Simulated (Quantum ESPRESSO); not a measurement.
HfRu:

```
Hf Ru
1.0
     3.23300    0.00000    0.00000
     0.00000    3.23300    0.00000
     0.00000    0.00000    3.23300
Hf Ru
1 1
Direct
  0.00000 0.00000 0.00000
  0.50000 0.50000 0.50000
```

```yaml
Program: Quantum ESPRESSO 7.5
Task: single point
Functional: PBE
Potentials_or_basis: SSSP 1.3 efficiency PBE
Cutoff: 816 eV
Density_cutoff: 3265 eV
k_mesh: 8 × 8 × 8
Occupations: fermi-dirac, width 0.05 eV
Spin: no spin polarisation
```

On this cell: pressure 2.4 GPa; largest force zero by symmetry; band gap on the k mesh none (metal or under the smearing width).

The same run follows on a disturbed copy (atoms moved at random, drawn with an rms of 0.05 Å):

```
CELL_PARAMETERS angstrom
3.23300 0.00000 0.00000
0.00000 3.23300 0.00000
0.00000 0.00000 3.23300
ATOMIC_POSITIONS crystal
Hf 0.99472 0.98927 0.01370
Ru 0.49172 0.50262 0.49955
```

**Question.** What changes?

**Answer.** The energy (extrapolated to zero smearing) moves by +6.8 meV/atom; pressure 2.7 GPa; largest force 0.424 eV/Å; band gap on the k mesh none (metal or under the smearing width).

Forces in eV/Å, atoms in the order of the input:
```
Hf  -0.065  0.288 -0.305
Ru   0.065 -0.288  0.305
```

Stress tensor (GPa, compression positive):
```
 2.70 -0.02  0.03
-0.02  2.64 -0.12
 0.03 -0.12  2.63
```

Of two timed runs behind this (PBE single point; inputs of 2 atoms), the shorter took 16 s of wall time and the longer 1.7 min, on one thread of Arm Neoverse V1. Launch command of the longer: `OMP_NUM_THREADS=1 pw.x -in pw.in > pw.out`. The hosts were shared, so the times are rough.
